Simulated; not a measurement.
Before relaxation, clean slab, lower half held (ZrS, Fm-3m (No. 225), (1 1 1) face):

```yaml
crystal:
  lattice:
    - [7.39424, 0.00000, 0.00000]
    - [-3.69712, 6.40360, 0.00000]
    - [0.00000, 0.00000, 24.54672]
  atoms:
    - { symbol: S, position: [0.16667, 0.33333, 0.34628] }
    - { symbol: S, position: [0.16667, 0.83333, 0.34628] }
    - { symbol: S, position: [0.66667, 0.33333, 0.34628] }
    - { symbol: S, position: [0.66667, 0.83333, 0.34628] }
    - { symbol: Zr, position: [0.33333, 0.16667, 0.40777] }
    - { symbol: Zr, position: [0.33333, 0.66667, 0.40777] }
    - { symbol: Zr, position: [0.83333, 0.16667, 0.40777] }
    - { symbol: Zr, position: [0.83333, 0.66667, 0.40777] }
    - { symbol: S, position: [0.50000, 0.50000, 0.46926] }
    - { symbol: S, position: [0.50000, 0.00000, 0.46926] }
    - { symbol: S, position: [0.00000, 0.50000, 0.46926] }
    - { symbol: S, position: [0.00000, 0.00000, 0.46926] }
    - { symbol: Zr, position: [0.66667, 0.33333, 0.53074] }
    - { symbol: Zr, position: [0.66667, 0.83333, 0.53074] }
    - { symbol: Zr, position: [0.16667, 0.33333, 0.53074] }
    - { symbol: Zr, position: [0.16667, 0.83333, 0.53074] }
    - { symbol: S, position: [0.83333, 0.66667, 0.59223] }
    - { symbol: S, position: [0.83333, 0.16667, 0.59223] }
    - { symbol: S, position: [0.33333, 0.66667, 0.59223] }
    - { symbol: S, position: [0.33333, 0.16667, 0.59223] }
    - { symbol: Zr, position: [0.00000, 0.50000, 0.65372] }
    - { symbol: Zr, position: [0.00000, 0.00000, 0.65372] }
    - { symbol: Zr, position: [0.50000, 0.50000, 0.65372] }
    - { symbol: Zr, position: [0.50000, 0.00000, 0.65372] }
```

Theory: DFT PBE, scalar-relativistic, plane waves, PAW. Cutoff 420 eV; k points 6×6×1 on the computed 24-atom cell (Γ-centred); Gaussian smearing, width 0.10 eV; no spin polarisation. The cell repeats along c with a dipole correction in the vacuum.

Atoms 1, 2, 3, 4, 5, 6, 7, 8, 9, 10, 11, 12 (counted from 1) are held. The cell is fixed. Force threshold 0.03 eV/Å.

(1) Where does it end?

Results:

(1) The energy falls by 0.700 eV in 6 steps, to:

```xyz
24
Lattice="7.3942 0.0000 0.0000 -3.6971 6.4036 0.0000 0.0000 0.0000 24.5467" Properties=species:S:1:pos:R:3 pbc="T T T"
S     0.0000    2.1345    8.5000
S    -1.8486    5.3363    8.5000
S     3.6971    2.1345    8.5000
S     1.8486    5.3363    8.5000
Zr    1.8486    1.0673   10.0093
Zr    0.0000    4.2691   10.0093
Zr    5.5457    1.0673   10.0093
Zr    3.6971    4.2691   10.0093
S     1.8486    3.2018   11.5187
S     3.6971    0.0000   11.5187
S    -1.8486    3.2018   11.5187
S     0.0000    0.0000   11.5187
Zr    3.6971    2.1345   13.0927
Zr    1.8486    5.3363   13.0927
Zr    0.0000    2.1345   13.0927
Zr   -1.8486    5.3363   13.0927
S     3.6971    4.2691   14.5726
S     5.5457    1.0673   14.5726
S     0.0000    4.2691   14.5726
S     1.8486    1.0673   14.5726
Zr   -1.8486    3.2018   15.8087
Zr    0.0000    0.0000   15.8087
Zr    1.8486    3.2018   15.8087
Zr    3.6971    0.0000   15.8087
```

Wall time of the runs: PBE cell relaxation (2 atoms), 16 s on one thread of Arm Neoverse V1; PBE relaxation (24 atoms), 3.9 min on 4 threads of Intel Xeon Platinum 8259CL (Skylake/Cascade Lake). Launch command of the longer: `dft run input.yaml --threads 4 --pin off --max-ram 10240MiB --backend cpu --events-out ev --progress --plain --runs-dir out`. The times give a sense of scale, and aren't a controlled comparison. The hosts were shared with other jobs. The program was a development build.
